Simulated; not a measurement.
Input and command of a plane-wave DFT calculation:

```yaml
crystal:
  lattice:
    - [3.9058866454, -0.03775591, 0.03775591]
    - [-0.03775591, 3.9058866454, -0.03775591]
    - [0.03775591, -0.03775591, 3.9058866454]
  atoms:
    - { symbol: Ga, position: [0.5096681305, 0.4903318695, 0.5096681305] }
    - { symbol: Ni, position: [0.5078169833, 0.000593637, -0.000593637] }
    - { symbol: Ni, position: [-0.000593637, 0.4921830167, -0.000593637] }
    - { symbol: Ni, position: [-0.000593637, 0.000593637, 0.5078169833] }
    - { symbol: C, position: [-0.0162978398, 0.0162978398, -0.0162978398] }
basis:
  ecutwfc: 420
kpoints:
  mp_grid: { grid: [9, 9, 9] }
hamiltonian:
  xc: pbe
scf:
  occupations: { method: gaussian, width: 0.1 }
output:
  forces: true
  stress: true
  eigenvalues: true
  populations: true
```

```bash
dft run input.yaml --threads 1 --pin off --max-ram 2560MiB --backend cpu --events-out ev --progress --plain --runs-dir out
```

Processor: Arm Neoverse N1, 1 thread, on a host shared with other jobs.

Q: How long does it run, and how much memory does it take?

A: About 45 s on 1 thread of Arm Neoverse N1, with other jobs on the host, peak memory 0.43 GiB. It solves 43 bands at 85 k points (the mesh reduced by the symmetry that the task leaves, which can be less than the crystal's) with about 1171 plane waves, in 7 SCF iterations.
